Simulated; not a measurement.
## Spin-resolved density of states of NaGdS₂ (R-3m)

```yaml
crystal:
  lattice:
    - [2.00690, 1.15868, 6.62600]
    - [-2.00690, 1.15868, 6.62600]
    - [0.00000, -2.31737, 6.62600]
  atoms:
    - { symbol: Na, position: [0.00000, 0.00000, 0.00000] }
    - { symbol: Gd, position: [0.50000, 0.50000, 0.50000] }
    - { symbol: S, position: [0.24332, 0.24332, 0.24332] }
    - { symbol: S, position: [0.75668, 0.75668, 0.75668] }
```

The source of the geometry is a measured structure from COD; atoms and cell stay fixed.

Functional, mesh and filling: LDA, 7×7×7 k mesh, Fermi–Dirac smearing of 0.03 eV. LAPW is all-electron LAPW. Site moments are integrated in spheres about the atoms. Start moments (μB): Gd2 6.9.

Density of states, smoothed by a Gaussian of 0.15 eV:

```
E − E_F (eV)  majority (states/eV/cell)  minority (states/eV/cell)
       -7.00                       0.00                       0.00
       -6.60                       0.00                       0.00
       -6.20                       0.00                       0.00
       -5.80                       0.00                       0.00
       -5.40                       0.00                       0.00
       -5.00                       0.00                       0.00
       -4.60                       0.05                       0.00
       -4.20                      10.93                       0.06
       -3.80                       6.56                       1.01
       -3.40                       1.77                       1.62
       -3.00                       2.07                       2.12
       -2.60                       2.60                       2.28
       -2.20                       2.25                       2.97
       -1.80                       2.18                       2.86
       -1.40                       2.03                       1.98
       -1.00                       0.79                       0.14
       -0.60                       0.05                       0.00
       -0.20                       0.00                       0.00
        0.20                       0.00                       0.00
        0.60                       0.00                       1.35
        1.00                       0.01                      15.38
        1.40                       0.26                       1.30
        1.80                       0.80                       0.16
        2.20                       1.16                       0.57
        2.60                       0.78                       1.04
        3.00                       1.09                       0.72
        3.40                       1.15                       1.08
        3.80                       1.74                       1.22
        4.20                       1.66                       1.26
```

**Question.** What spin moment does the cell carry?

**Answer.** 7.00 μB. Site moments (μB): Na1 0.00, Gd2 6.95, S3 0.00, S4 0.00.

Löwdin populations of d and f shells (filled inner shells left out):

```json
{"shell": "Gd2 5d", "up": "1.00", "down": "0.89"}
{"shell": "Gd2 4f", "up": "6.99", "down": "0.13"}
```

Further occupied bands lie below the window, the nearest with its top at -11.2 eV.

Without U a semilocal functional puts the f levels too near the Fermi level, which can change moments and the order of magnetic states; site and cell moments are spin moments. Spin–orbit coupling is left out although heavy atoms are present. With open f shells a run can end in a state that isn't the lowest. These are results for the start and cell typed. The real compound can order otherwise, in a larger cell, or not at all, since semilocal functionals without spin fluctuations often overstate magnetism; near a collapse of the moment, mesh and smearing move it by tens of per cent.

Timing: the run behind this (4 atoms in its input) took 41 s (wall time) on 2 threads of Arm Neoverse V2, with a peak memory of 0.73 GiB. Launch command: `dft run input.yaml --threads 2 --pin off --max-ram 6144MiB --backend cpu --events-out ev --progress --plain --runs-dir out`. The host was shared with other jobs. The program was a development build.
